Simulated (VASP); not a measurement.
Runs of VASP 6.6.1 on HgS. Symmetry: F-43m, No. 216, cubic system. Conventional cell: a = 5.852 Å, b = 5.852 Å, c = 5.852 Å, α = 90.00°, β = 90.00°, γ = 90.00°. Hg (site symmetry -43m) is surrounded by 4 S at 2.53 Å. S (site symmetry -43m) has 4 Hg at 2.53 Å as nearest neighbours. Measurements of this composition are mostly on another form, of space group No. 152.

```csv
task,level,cell,cutoff (eV),smearing,gap on the mesh (eV),pressure (GPa),relaxed volume (Å³/atom)
relaxation of cell and atoms,rev-vdW-DF2,relaxed,600,fermi-dirac 0.05 eV,none,0.0,(c)
relaxation of cell and atoms,BEEF-vdW,relaxed,600,fermi-dirac 0.05 eV,none,0.0,27.84
single point,PBE,as given,520,gaussian 0.013 eV,none,4.6,-
band structure,revTPSS,as given,520,fermi-dirac 0.05 eV,-,3.6,-
band structure,TPSS,as given,520,fermi-dirac 0.05 eV,-,4.9,-
relaxation of cell and atoms,optPBE-vdW,relaxed,600,fermi-dirac 0.05 eV,none,0.0,(b)
band structure,MS2,as given,520,fermi-dirac 0.05 eV,-,2.5,-
relaxation of cell and atoms,vdW-DF2,relaxed,600,fermi-dirac 0.05 eV,none,0.0,(a)
```

Alike in all rows: potentials or basis VASP PAW PBE potentials, release 64 (Hg, S); no spin polarisation; k mesh 8 × 8 × 8.

Estimate the missing entries.

(a) 29.77; (b) 27.44; (c) 26.41.

Caveats: the PAW data sets were made with another functional, which shifts forces and pressure a little (some runs); spin-orbit coupling is left out, which moves the levels of the heavy elements (some runs); the volume moved by +11 % from the deposited cell, more than functionals usually miss (some runs); the volume moved by over 15 % at a fixed basis, so the end points are rough (some runs); the volume moved by +19 % from the deposited cell, more than functionals usually miss (some runs).

A k mesh can miss the band edges, and the runs leave out spin-orbit coupling on Hg.

A gap of «none» marks a metal or a gap under the smearing width.

Timing: 8 timed runs behind this (inputs of 2 atoms) took 16 s to 4.4 min of wall time each (median 3 min), on one MPI rank of Intel Xeon 6975P-C (Granite Rapids) or Intel Xeon Platinum 8488C (Sapphire Rapids). For example: PBE single point, 16 s; MS2 band structure, 1.8 min; TPSS band structure, 3 min; BEEF-vdW cell relaxation, 3.1 min; rev-vdW-DF2 cell relaxation, 3.4 min; vdW-DF2 cell relaxation, 4.4 min. Launch command: `mpirun -np 1 vasp_std > vasp.out`. The times give a sense of scale, and aren't a controlled comparison. The hosts were shared with other jobs.
